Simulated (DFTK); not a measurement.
Wanted: the native input for a DFTK 0.8.2 run.

```yaml
Task: single point
Functional: PBE
Potentials_or_basis: dojo.nc.sr.pbe.v0_4_1.standard.upf (PBE)
Cutoff: 1061 eV
k_mesh: 10 × 10 × 8
Occupations: fermi-dirac, width 0.05 eV
Spin: no spin polarisation
Valence_electrons: B 3, Sc 11
SCF_tolerance_on_the_density: 1e-06
```

The system is ScB2.

```
CELL_PARAMETERS angstrom
3.15000 0.00000 0.00000
-1.57500 2.72798 0.00000
0.00000 0.00000 3.52000
ATOMIC_POSITIONS crystal
Sc 0.00754 0.99281 0.99273
B 0.64789 0.34442 0.50063
B 0.34732 0.66109 0.48738
```

The cell isn't the ideal one: atoms moved at random, drawn with an rms of 0.05 Å.

The input as run:

run.jl

```julia
using DFTK
using PseudoPotentialData
using Unitful, UnitfulAtomic
using LinearAlgebra, Printf
include("save.jl")
disable_threading()

# lattice vectors are the columns
lattice = austrip(1u"Å") * [          3.15         -1.575            0.0;
                      0.0   2.7279800219            0.0;
                      0.0            0.0           3.52]
symbols   = [:Sc, :B, :B]
positions = [[0.007538, -0.00719, -0.007268],
             [0.64789, 0.344421, 0.500631],
             [0.34732, 0.661094, 0.487376]]
pseudopotentials = PseudoFamily("dojo.nc.sr.pbe.v0_4_1.standard.upf")
elements = Dict(s => ElementPsp(s, pseudopotentials) for s in unique(symbols))
atoms    = [elements[s] for s in symbols]

build_model(lattice, positions; symmetries=true) =
    model_DFT(lattice, atoms, positions;
              functionals=PBE(),
              temperature=austrip(0.05u"eV"),
              smearing=Smearing.FermiDirac(),
              symmetries)
Ecut  = 39.0  # hartree
kgrid = [10, 10, 8]
tol   = 1e-6
to_GPa = ustrip(uconvert(u"GPa", 1u"hartree/bohr^3"))

model = build_model(lattice, positions)
basis = PlaneWaveBasis(model; Ecut, kgrid)
display(basis)
scfres = self_consistent_field(basis;
                               tol,
                               nbandsalg=AdaptiveBands(model; n_bands_converge=13))
display(scfres.energies)
@printf "Fermi level: %.6f eV\n" ustrip(auconvert(u"eV", something(scfres.εF, NaN)))
forces = compute_forces_cart(scfres)
println("Forces (eV/Å)")
for (s, f) in zip(symbols, forces)
    @printf "%-3s %12.6f %12.6f %12.6f\n" s ustrip.(auconvert.(u"eV/Å", f))...
end
stress = compute_stresses_cart(scfres)
println("Stress (GPa)")
display(round.(stress * to_GPa; digits=4))
println("Levels at the first k-point (eV): ", round.(ustrip.(auconvert.(u"eV", scfres.eigenvalues[1][1:scfres.n_bands_converge])); digits=4))
save_scf!(scfres; forces, stress)
```

Potentials or basis: dojo.nc.sr.pbe.v0_4_1.standard.upf (PBE).

The run is started by

```bash
$ julia --threads=1 run.jl  # save.jl only writes the numbers to a file and isn't shown; printed stress counts tension as positive; times include loading and compiling
```

It gave:

```
Pressure               : 0.7 GPa
Largest force          : 2.163 eV/Å
Band gap on the k mesh : none (metal or under the smearing width)
```

It took 20 min on 1 thread of AMD EPYC 7R43 64-Core Processor (Zen 3), with other jobs on the host, peak memory 6.8 GiB.
